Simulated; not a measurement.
**BaCeO₃: Field gradients at the nuclei**

The cell is a structure deposited in the COD, whose atoms a relaxation with PBE at fixed cell left in place.

```
Ba Ce O
1.0
     4.37700    0.00000    0.00000
     0.00000    4.37700    0.00000
     0.00000    0.00000    4.37700
Ba Ce O
1 1 3
Direct
  0.00000 0.00000 0.00000
  0.50000 0.50000 0.50000
  0.50000 0.50000 0.00000
  0.00000 0.50000 0.50000
  0.50000 0.00000 0.50000
```

Atoms are numbered from 1 in the order listed; like atoms form one site, named after its first atom.

Computed with an electronic-structure code: DFT, PBE, plane waves and PAW, scalar-relativistic, 420 eV cutoff, Γ-centred 4×4×4 k-points, Fermi–Dirac smearing 0.02 eV.

V_zz is the principal component of the electric field gradient with the largest magnitude, η = (V_xx − V_yy)/V_zz and C_Q = eQV_zz/h. ν_Q = 3|C_Q|/[2I(2I − 1)].

Ba-135: I = 3/2, Q = 153.0 mb; ¹⁷O: I = 5/2, Q = -25.58 mb. Q values from Pyykkö, Mol. Phys. 116, 1328 (2018).

```json
{"site": "Ba", "atoms (order as listed)": "1", "first shell": "12 O at 3.10 Å", "C_Q (MHz)": "0", "η": "–", "ν_Q (MHz)": "0"}
{"site": "O", "atoms (order as listed)": "3, 4, 5", "first shell": "2 Ce at 2.19 Å, angle 180°; also 4 Ba at 3.10 Å", "C_Q (MHz)": "1.50", "η": "0.00", "ν_Q (MHz)": "0.224"}
```

An axis of threefold or higher order runs through O, so V_zz lies along it and η is zero. Ba sits on a cubic site, where every gradient vanishes.

Ce has no stable isotope with a ground-state quadrupole moment in the table, so these sites are left out.

At this cell the PBE pressure is 8 GPa, so with PBE the cell would grow if it were relaxed. This high-symmetry form of BaCeO3 is unstable when cold, to tilts of the octahedra. The symmetry of the cell holds that distortion back, wholly or in part, and it would change the field gradients, the more the larger the distortion. Without spin–orbit coupling the gradients at and beside Ce can be off by some per cent, at some sites by more.

A run of the calculation behind this (5 atoms in its input) took 4.8 s (wall time) on one thread of Arm Neoverse V2. Command: `dft run input.yaml --threads 1 --pin off --max-ram 2560MiB --backend cpu --events-out ev --progress --plain --runs-dir out`. The host was shared, and the program was a development build.
